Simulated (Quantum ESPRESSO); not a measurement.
**NbAl3: equation of state with PBEsol**

Crystal: NbAl3.

```
CELL_PARAMETERS angstrom
-1.91698 1.91698 4.29245
1.91698 -1.91698 4.29245
1.91698 1.91698 -4.29245
ATOMIC_POSITIONS crystal
Nb 0.00000 0.00000 0.00000
Al 0.25000 0.75000 0.50000
Al 0.75000 0.25000 0.50000
Al 0.50000 0.50000 0.00000
```

The cell comes from a database or a generator and needn't be the stable form of this composition.

| Quantity | Value |
| --- | --- |
| Program | Quantum ESPRESSO 7.5 |
| Task | equation of state |
| Functional | PBEsol |
| Potentials or basis | GBRV 1.5 PBEsol |
| Cutoff | 612 eV |
| Density cutoff | 4898 eV |
| k mesh | 10 × 10 × 10 |
| Occupations | fermi-dirac, width 0.05 eV |
| Spin | no spin polarisation |
| Mixing beta | 0.5 |
| Most SCF iterations | 120 |
| SCF threshold | 8e-10 Ry |

* Equilibrium volume: 15.63 Å³/atom
* Bulk modulus at fixed shape and positions: 133 GPa
* Pressure derivative of the bulk modulus: 4.1

Energy against volume, from the lowest point:
| volume (Å³/atom) | energy (meV/atom) |
| --- | --- |
| 14.828 | 18.37 |
| 15.143 | 6.22 |
| 15.459 | 0.30 |
| 15.774 | 0.00 |
| 16.089 | 4.77 |
| 16.405 | 14.12 |
| 16.720 | 27.61 |

All runs of the series together: 5.9 min on 2 threads of Intel(R) Xeon(R) Platinum 8375C CPU @ 2.90GHz (Ice Lake), with other jobs on the host.

Caveat: the cell was scaled at fixed shape and fractional positions, which overstates the stiffness of a crystal with free parameters, most of all of layers and chains.
